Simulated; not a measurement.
Ga2O3:

```
Ga O
1.0
     2.58793    1.46547    4.36517
    -2.35919    1.54186    4.21337
     0.18053   -3.38036    4.40910
Ga O
4 6
Cartesian
  0.0309 -0.1426 4.5307
  0.0656 -0.0339 1.8673
  0.2201 -0.1871 8.3629
  0.3181 -0.3293 11.0919
  -0.7770 1.4584 7.5681
  -0.4914 -1.9835 7.6013
  1.9957 -0.0728 7.6518
  1.2031 -1.8266 5.4588
  0.9167 1.4940 5.4508
  -1.4356 -0.2417 5.3545
```

| Item | Value |
| --- | --- |
| Program | unnamed code |
| Task | relaxation of cell and atoms |
| Functional | PBEsol |
| Dispersion | D3(BJ) |
| Potentials or basis | built-in PAW |
| Cutoff | 420 eV (not typed: the program's choice for these potentials) |
| k mesh | 7 × 7 × 6 |
| Occupations | fermi-dirac, width 0.05 eV |
| Spin | no spin polarisation |

At the start: volume 10.44 Å³/atom.

Question: Where does the relaxation end?

Answer: It ends after 11 steps and the volume is 9.57 Å³/atom (-8.3 %); space group R-3c (No. 167, to 0.05 Å).

Step by step:
```csv
step,energy change (eV),largest force (eV/Å),volume (Å³)
1,0.0000,4.7953,104.41
2,-1.3019,2.9601,100.98
3,-2.1501,1.0401,97.16
4,-2.2691,0.0799,95.85
5,-2.2721,0.0065,95.73
6,-2.2720,0.0007,95.75
7,-2.2686,0.0050,95.75
8,-2.2699,0.0019,95.71
9,-2.2697,0.0019,95.71
10,-2.2696,0.0002,95.72
11,-2.2697,0.0002,95.72
```

Final structure:
```
CELL_PARAMETERS angstrom
2.49015 1.43728 4.45722
-2.48947 1.43731 4.45744
0.00038 -2.87524 4.45708
ATOMIC_POSITIONS crystal
Ga 0.35577 0.35576 0.35577
Ga 0.14423 0.14423 0.14423
Ga 0.64423 0.64424 0.64423
Ga 0.85577 0.85577 0.85576
O 0.55278 0.94722 0.25000
O 0.25000 0.55278 0.94722
O 0.94722 0.25000 0.55278
O 0.44722 0.05278 0.75000
O 0.75000 0.44722 0.05278
O 0.05278 0.75000 0.44722
```

Caveat: the plane-wave basis is chosen anew once the cell has moved, so the energies of steps on either side of that aren't comparable; the pressure holds a Pulay correction of +0.9 GPa for the finite cutoff; the PAW data sets come from PBE, with cores solved anew for the run's functional, which leaves a small shift of forces and pressure.

Cost: the PBEsol+D3(BJ) cell relaxation behind this (10 atoms in its input) needed 5.5 min on 4 threads of Arm Neoverse V2, with a peak memory of 0.88 GiB. Command: `dft run input.yaml --threads 4 --pin off --max-ram 11264MiB --backend cpu --events-out ev --progress --plain --runs-dir out`. The host was shared with other jobs. The program was a development build.
